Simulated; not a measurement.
## Ca4H12Rh3, one structure, two calculations

Cell: a computed structure from the Materials Project (it need not be an observed phase), taken as it stands.

Space group Im-3m (No. 229); a = 7.2705 Å.

```csv
site,Wyckoff,site symmetry,x,y,z
Ca,8c,.-3m,0.2500,0.2500,0.7500
H5,12e,4m.m,0.0000,0.0000,0.7328
H11,12d,-4m.2,0.0000,0.5000,0.2500
Rh,6b,4/mm.m,0.5000,0.0000,0.0000
```

One atom of each set is listed; the run and its k-mesh use a cell of 19 atoms with edges of 6.30, 6.30, 6.30 Å.

First run. Method: Kohn–Sham DFT, PBE, plane waves and PAW, scalar-relativistic, 420 eV cutoff, Γ-centred 7×7×7 k-points, Fermi–Dirac smearing 0.05 eV.

| site | V_zz (10²¹ V/m²) | η |
| --- | --- | --- |
| Ca | 2.38 | 0.00 |
| H5 | 0.76 | 0.00 |
| H11 | 0.65 | 0.00 |
| Rh | -4.66 | 0.00 |

Second run. The same atoms and settings, except that the functional is r2SCAN and the cutoff is 500 eV.

Question: Given the first result, estimate the second.

Answer: 

```
site   V_zz     η  change of V_zz
  Ca   2.34  0.00           -0.04
  H5   0.75  0.00           -0.01
 H11   0.61  0.00           -0.04
  Rh  -4.83  0.00           -0.17
```

The largest change of V_zz is on Rh, from -4.66 to -4.83. In per cent, |V_zz| changes by -2 on Ca, +4 on Rh (all sites that start above 2).

The run finds no gap above 0.1 eV (a metal, or nearly one), so the gradients can move by 10 % or more with the k-mesh. Without spin–orbit coupling (the program notes it for Rh) the gradients can shift by some per cent, and by up to a factor of two, as the program warns. With these PAW files V_zz is typically within 2 to 3 % of all-electron values, but misses above 10 % occur on Rh.

Cost: of two timed runs behind this (inputs of 19 atoms), the shorter took 24 s of wall time and the longer 52 s, on one thread of Arm Neoverse V1. Launch command: `dft run input.yaml --threads 1 --pin off --max-ram 2560MiB --backend cpu --events-out ev --progress --plain --runs-dir out`. The hosts were shared with other jobs. The program was a development build.
